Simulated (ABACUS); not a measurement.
# AgO (F-43m) in ABACUS: notebook

The runs below take AgO through single point, with PBE.

Everything below comes from runs of ABACUS 3.10.1. Logs are shortened: lines on timing, memory, paths and dates and some standing lists are left out, and cuts for length are marked.

### 1 Starting point

It takes space group F-43m (No. 216, cubic). Conventional cell: a = 4.816 Å, b = 4.816 Å, c = 4.816 Å, α = 90.00°, β = 90.00°, γ = 90.00°. Around Ag (site symmetry -43m) lie 4 O at 2.09 Å. Around O (site symmetry -43m) lie 4 Ag at 2.09 Å.

### 2 Single point, PBE

File INPUT:

```
INPUT_PARAMETERS
suffix              AgO
calculation         scf
basis_type          lcao
pseudo_dir          ./
orbital_dir         ./
symmetry            1
dft_functional      pbe
ecutwfc             100
pseudo_rcut         10
nspin               1
nbands              17
ks_solver           genelpa
smearing_method     fd
smearing_sigma      0.00367493
scf_thr             1e-07
scf_nmax            100
mixing_type         broyden
mixing_beta         0.7
cal_force           1
cal_stress          1
out_mul             1
out_chg             1
out_pot             2
out_elf             1
```

File STRU:

```
ATOMIC_SPECIES
Ag 107.8682 Ag.upf
O 15.9990 O.upf

NUMERICAL_ORBITAL
Ag_confined-atom_7au_3s2p2d1f.orb
O_confined-atom_6au_2s2p1d.orb

LATTICE_CONSTANT
1.8897261246

LATTICE_VECTORS
0.0000000000 2.4080000000 2.4080000000
2.4080000000 0.0000000000 2.4080000000
2.4080000000 2.4080000000 0.0000000000

ATOMIC_POSITIONS
Direct

Ag
0.0
1
0.0000000000 0.0000000000 0.0000000000 1 1 1

O
0.0
1
0.7500000000 0.7500000000 0.7500000000 1 1 1
```

File KPT:

```
K_POINTS
0
Gamma
10 10 10 0 0 0
```

Potentials or basis: PseudoDojo NC SR 0.4.1 PBE standard, DZP LCAO (the cutoffs set its grid).

On the command line:

```
OMP_NUM_THREADS=1 mpirun -np 4 abacus > log
```

running log:

```text
ABACUS v3.10.1

               Atomic-orbital Based Ab-initio Computation at UStc

 ------------------------------------------------------------------------------------

 READING GENERAL INFORMATION
                           global_out_dir = OUT.AgO/
                           global_in_card = INPUT
                               pseudo_dir = ./
                              orbital_dir = ./
                                    DSIZE = 4
                                    GSIZE = 1

 READING UNITCELL INFORMATION
                                    ntype = 2
                  lattice constant (Bohr) = 1.88973
              lattice constant (Angstrom) = 1

 READING ATOM TYPE 1
                               atom label = Ag
                      L=0, number of zeta = 3
                      L=1, number of zeta = 2
                      L=2, number of zeta = 2
                      L=3, number of zeta = 1
             number of atom for this type = 1

 READING ATOM TYPE 2
                               atom label = O
                      L=0, number of zeta = 2
                      L=1, number of zeta = 2
                      L=2, number of zeta = 1
             number of atom for this type = 1

                        TOTAL ATOM NUMBER = 2
DIRECT COORDINATES
    atom                   x                   y                   z     mag                  vx                  vy                  vz
taud_Ag1            0.0000000000        0.0000000000        0.0000000000  0.0000        0.0000000000        0.0000000000        0.0000000000
taud_O1            0.7500000000        0.7500000000        0.7500000000  0.0000        0.0000000000        0.0000000000        0.0000000000

                          Volume (Bohr^3) = 188.45
                             Volume (A^3) = 27.9254

 Lattice vectors: (Cartesian coordinate: in unit of a_0)
                   +0              +2.408              +2.408
               +2.408                  +0              +2.408
               +2.408              +2.408                  +0
 Reciprocal vectors: (Cartesian coordinate: in unit of 2 pi/a_0)
            -0.207641           +0.207641           +0.207641
            +0.207641           -0.207641           +0.207641
            +0.207641           +0.207641           -0.207641
 The esolver type has been set to : ksdft_lcao

                PAO radial cut off (Bohr) = 10

 Read in pseudopotential file is Ag.upf
                     pseudopotential type = NC
          exchange-correlation functional = PBE
                 nonlocal core correction = 1
[... 207 lines left out ...]
                  longest orb rcut (Bohr) = 7
   longest nonlocal projector rcut (Bohr) = 1.66
                     search radius (Bohr) = 17.3
              searching radius is (Bohr)) = 17.3
         searching radius unit is (Bohr)) = 1.89
                         PeriodicBoundary = 1
                        Radius(unit:lat0) = 9.17
                                   glayer = [ 5, 5, 5 ]
                             glayer_minus = [ 4, 4, 4 ]

Find the coordinate range of the input atom(unit:lat0).
                                  min_tau = [ -19.3, -19.3, -19.3 ]
                                  max_tau = [ 22.9, 22.9, 22.9 ]
                                BoxNumber = [ 9, 9, 9 ]

 SETUP EXTENDED REAL SPACE GRID FOR GRID INTEGRATION
                          real space grid = [ 45, 45, 45 ]
                 big cell numbers in grid = [ 15, 15, 15 ]
             meshcell numbers in big cell = [ 3, 3, 3 ]
                        extended fft grid = [ 20, 20, 20 ]
                dimension of extened grid = [ 56, 56, 56 ]
                            UnitCellTotal = 125
              Atom number in sub-FFT-grid = 2
    Local orbitals number in sub-FFT-grid = 39
                                ParaV.nnr = 29598
                                 init_chg = atomic

 LCAO ALGORITHM --------------- ION=   1  ELEC=   1--------------------------------

 Density error is 0.0808947780759
----------------------------------------------------------
     Energy           Rydberg                 eV
----------------------------------------------------------
 E_KohnSham     -342.5453448742      -4660.5685136643
 E_Harris       -346.9553312373      -4720.5694563046
 E_Fermi        0.8328261918         11.3311816516
----------------------------------------------------------
[... 91 lines left out ...]
 Density error is 8.8236206111e-08
----------------------------------------------------------
     Energy           Rydberg                 eV
----------------------------------------------------------
 E_KohnSham     -342.8974255780      -4665.3588173918
 E_KS(sigma->0) -342.8967148195      -4665.3491470260
 E_Harris       -342.8974237000      -4665.3587918404
 E_band         -23.2134872615       -315.8356972074
 E_one_elec     -161.2048546108      -2193.3045679681
 E_Hartree      92.9933278568        1265.2391348345
 E_xc           -54.5933853118       -742.7811133498
 E_Ewald        -220.0910919952      -2994.4929301768
 E_entropy(-TS) -0.0014215170        -0.0193407316
 E_descf        0.0000000000         0.0000000000
 E_exx          0.0000000000         0.0000000000
 E_Fermi        0.8302615282         11.2962876133
----------------------------------------------------------

 charge density convergence is achieved
 final etot is -4665.3588174 eV
 EFERMI = 11.296287613 eV
The vacuum level is 14.150040777 eV

 STATE ENERGY(eV) AND OCCUPATIONS    NSPIN == 1
 1/47 kpoint (Cartesian) = 0.0000 0.0000 0.0000 (787 pws)
       1       -79.8646     0.00200000
       2       -43.3464     0.00200000
       3       -43.3464     0.00200000
       4       -43.3464     0.00200000
       5       -7.12142     0.00200000
       6        5.24058     0.00200000
[... 9 lines left out ...]
      16        25.8081        0.00000
[... 82 lines left out ...]
       4       -43.3504     0.00800000
       5       -6.75645     0.00800000
       6        5.66062     0.00800000
[... 9 lines left out ...]
      16        25.6480        0.00000
      17        25.6480        0.00000

[... levels at 41 further k points ...]

 correction force for each atom along direction 1 is 0.235374
 correction force for each atom along direction 2 is 0.100315
 correction force for each atom along direction 3 is 0.0947143
------------------------------------------------------------------------------------------
 TOTAL-FORCE (eV/Angstrom)
------------------------------------------------------------------------------------------
                       Ag1         0.0000000000         0.0000000000         0.0000000000
                        O1         0.0000000000         0.0000000000         0.0000000000
------------------------------------------------------------------------------------------

----------------------------------------------------------------
 TOTAL-STRESS (KBAR)
----------------------------------------------------------------
       192.9851711575        -0.0000000000        -0.0000000000
        -0.0000000000       192.9851711575         0.0000000000
        -0.0000000000        -0.0000000000       192.9851711575
----------------------------------------------------------------
 TOTAL-PRESSURE: 192.985171 KBAR

 --------------------------------------------
 !FINAL_ETOT_IS -4665.3588173918087705 eV
 --------------------------------------------
```

mulliken.txt:

```text
 0
CALCULATE THE MULLIkEN ANALYSIS FOR EACH ATOM
 Total charge:	25
Decomposed Mulliken populations
[... 55 lines left out ...]
px                                     1              0.0001
py                                     1              0.0004
SUM OVER M                                            0.0010
SUM OVER M+Zeta                                       4.6145

dz^2                                   0              0.0205
dxz                                    0              0.0133
dyz                                    0              0.0147
dx^2-y^2                               0              0.0144
dxy                                    0              0.0161
SUM OVER M                                            0.0790
SUM OVER M+Zeta                                       0.0790

SUM OVER M+Zeta+L                                     6.4494

Total Charge on atom:                  O              6.4494
```

Wall time 6.1 s (4 MPI ranks of AMD EPYC 7B13 (Zen 3), shared host); peak memory 0.4 GiB.

What came out:

```
Free energy            : -4665.3588 eV
Pressure               : 19.3 GPa
Band gap on the k mesh : none (metal or under the smearing width)
Mulliken charges       : Ag +0.45; O -0.45 e
```

Levels at points of the mesh, in eV from the Fermi level:
| k point | band 11 | band 12 | band 13 | band 14 | band 15 | band 16 |
| --- | --- | --- | --- | --- | --- | --- |
| (0.00, 0.00, 0.00) | 0.35 | 0.90 | 0.90 | 0.90 | 14.51 | 14.51 |
| (0.50, 0.50, 0.50) | -2.85 | -0.05 | -0.05 | 5.86 | 7.41 | 14.35 |
| (0.50, 0.50, 0.00) | -1.87 | -1.44 | -1.44 | 6.29 | 9.29 | 12.14 |

Caveat: the atomic orbitals were generated for these runs and aren't a published set; Mulliken charges move with the basis; so large a pressure means that the cell lies far from this level's equilibrium, or that cutoff or potentials fall short; the basis of atomic orbitals isn't converged, which shifts pressures, moduli and gaps; an odd number of electrons without spin polarisation forces a metal; a magnetic or distorted state may lie lower.

### 3 Single point, PBE (atoms moved at random, drawn with an rms of 0.05 Å)

INPUT is that of step 2.

Changes to STRU since step 2:

```diff
@@ -22,3 +22,3 @@
 1
-0.0000000000 0.0000000000 0.0000000000 1 1 1
+0.0155860000 -0.0120760000 -0.0127230000 1 1 1
 
@@ -27,2 +27,2 @@
 1
-0.7500000000 0.7500000000 0.7500000000 1 1 1
+0.7482600000 0.7439300000 0.7488590000 1 1 1
```

KPT is that of step 2.

Potentials or basis: PseudoDojo NC SR 0.4.1 PBE standard, DZP LCAO (the cutoffs set its grid).

On the command line:

```
OMP_NUM_THREADS=1 mpirun -np 4 abacus > log
```

running log:

```text
ABACUS v3.10.1

               Atomic-orbital Based Ab-initio Computation at UStc

 ------------------------------------------------------------------------------------

 READING GENERAL INFORMATION
                           global_out_dir = OUT.AgO/
                           global_in_card = INPUT
                               pseudo_dir = ./
[... 8 lines left out ...]

 READING ATOM TYPE 1
                               atom label = Ag
                      L=0, number of zeta = 3
                      L=1, number of zeta = 2
                      L=2, number of zeta = 2
                      L=3, number of zeta = 1
[... 393 lines left out ...]
       5       -7.12821     0.00200000
       6        5.08281     0.00200000
[... 9 lines left out ...]
      16        25.8188        0.00000
[... 82 lines left out ...]
       4       -43.3199     0.00200000
       5       -6.74867     0.00200000
       6        5.79770     0.00200000
[... 9 lines left out ...]
      16        25.6229        0.00000
      17        25.8002        0.00000

[... levels at 498 further k points ...]

 correction force for each atom along direction 1 is 4.66728e-08
 correction force for each atom along direction 2 is -1.86504e-07
 correction force for each atom along direction 3 is -1.53659e-06
------------------------------------------------------------------------------------------
 TOTAL-FORCE (eV/Angstrom)
------------------------------------------------------------------------------------------
                       Ag1         0.2317806506        -0.1330792094        -0.1701390695
                        O1        -0.2317806506         0.1330792094         0.1701390695
------------------------------------------------------------------------------------------

----------------------------------------------------------------
 TOTAL-STRESS (KBAR)
----------------------------------------------------------------
       194.3420404153       -18.0935286341       -11.8850126085
       -18.0935286341       195.2284217347        26.2542039037
       -11.8850126085        26.2542039037       194.9132554455
----------------------------------------------------------------
 TOTAL-PRESSURE: 194.827906 KBAR

 --------------------------------------------
 !FINAL_ETOT_IS -4665.3513354575834455 eV
 --------------------------------------------
```

mulliken.txt:

```text
 0
CALCULATE THE MULLIkEN ANALYSIS FOR EACH ATOM
 Total charge:	25
Decomposed Mulliken populations
[... 55 lines left out ...]
px                                     1              0.0003
py                                     1              0.0003
SUM OVER M                                            0.0009
SUM OVER M+Zeta                                       4.6141

dz^2                                   0              0.0175
dxz                                    0              0.0147
dyz                                    0              0.0147
dx^2-y^2                               0              0.0175
dxy                                    0              0.0147
SUM OVER M                                            0.0792
SUM OVER M+Zeta                                       0.0792

SUM OVER M+Zeta+L                                     6.4485

Total Charge on atom:                  O              6.4485
```

Wall time 15 s (4 MPI ranks of AMD EPYC 7B13 (Zen 3), shared host); peak memory 0.52 GiB.

Results:

```yaml
Free_energy: -4665.3513 eV
Pressure: 19.5 GPa
Largest_force: 0.317 eV/Å
Band_gap_on_the_k_mesh: none (metal or under the smearing width)
Mulliken_charges: Ag +0.45; O -0.45 e
```

Forces in eV/Å, atoms in the order of the input:
```
Ag   0.232 -0.133 -0.170
O   -0.232  0.133  0.170
```

Caveat: the atomic orbitals were generated for these runs and aren't a published set; Mulliken charges move with the basis; the basis of atomic orbitals isn't converged, which shifts pressures, moduli and gaps; an odd number of electrons without spin polarisation forces a metal; a magnetic or distorted state may lie lower.

### 4 Single point, PBE

Changes to INPUT since step 3:

```diff
@@ -11,3 +11,3 @@
 nspin               1
-nbands              17
+nbands              14
 ks_solver           genelpa
@@ -22,4 +22 @@
 out_mul             1
-out_chg             1
-out_pot             2
-out_elf             1
```

File STRU:

```
ATOMIC_SPECIES
Ag 107.8682 Ag.upf
O 15.9990 O.upf

NUMERICAL_ORBITAL
Ag_confined-atom_7au_2s1p1d.orb
O_confined-atom_6au_1s1p.orb

LATTICE_CONSTANT
1.8897261246

LATTICE_VECTORS
0.0000000000 2.4080000000 2.4080000000
2.4080000000 0.0000000000 2.4080000000
2.4080000000 2.4080000000 0.0000000000

ATOMIC_POSITIONS
Direct

Ag
0.0
1
0.0000000000 0.0000000000 0.0000000000 1 1 1

O
0.0
1
0.7500000000 0.7500000000 0.7500000000 1 1 1
```

KPT is that of step 3.

Potentials or basis: PseudoDojo NC SR 0.4.1 PBE standard, SZ LCAO (the cutoffs set its grid).

On the command line:

```
OMP_NUM_THREADS=1 mpirun -np 4 abacus > log
```

Wall time 2.4 s (4 MPI ranks of AMD EPYC 7B13 (Zen 3), shared host); peak memory 0.4 GiB.

The run converged, but some of its settings lie outside the range that counts as converged, so its numbers aren't taken as properties of the crystal.

Results:

```yaml
Free_energy: -4662.4739 eV
Pressure: 37.1 GPa
Band_gap_on_the_k_mesh: none (metal or under the smearing width)
Mulliken_charges: Ag +0.65; O -0.65 e
```

Caveat: the atomic orbitals were generated for these runs and aren't a published set; Mulliken charges move with the basis; the pressure on the cell as given is tens of GPa; the basis of atomic orbitals isn't converged, which shifts pressures, moduli and gaps; an odd number of electrons without spin polarisation forces a metal; a magnetic or distorted state may lie lower.
